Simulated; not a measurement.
## AgCl: changes ranked by their effect on the pressure

```xyz
2
Lattice="0.0000 2.7731 2.7731 2.7731 0.0000 2.7731 2.7731 2.7731 0.0000" Properties=species:S:1:pos:R:3 pbc="T T T"
Ag    2.7731    2.7731    2.7731
Cl    0.0000    0.0000    0.0000
```

Atom numbers follow the list: Ag1, Cl2.

The cell is COD entry 9011666, as deposited and not checked against the literature; nothing was relaxed.

All numbers below come from DFT, PBE, all-electron LAPW, scalar-relativistic.

Settings: a Γ-centred 9×9×9 k mesh, Fermi–Dirac smearing of 0.01 eV, basis error target 0.5 meV/atom, no spin polarisation.

In this reference run the pressure is 1.6 GPa (positive in compression). Each change below is made alone, on the same k mesh, with fractional coordinates held unless an atom is moved; x, y and z are the Cartesian axes.

**Question.** Order the changes by the shift of the pressure, most negative first.
A. functional lda
B. volume scaled by 1.02
C. volume scaled by 0.98
D. functional pbesol
E. spin-orbit coupling on
F. functional r2scan

**Answer.** A (-7.2 GPa), D (-4.2 GPa), F (-1.6 GPa), B (-0.9 GPa), E (0.0 GPa), C (+1.1 GPa).

Run times: 7 timed runs behind this (inputs of 2 atoms) took 5.7 to 41 s of wall time each (median 6.2 s), on one thread of Arm Neoverse V2 (where recorded). Launch command: `dft run input.yaml --threads 1 --pin off --max-ram 2048MiB --backend cpu --events-out ev --progress --plain --runs-dir out`. Some hosts were shared, so the times are rough. The program was a development build.
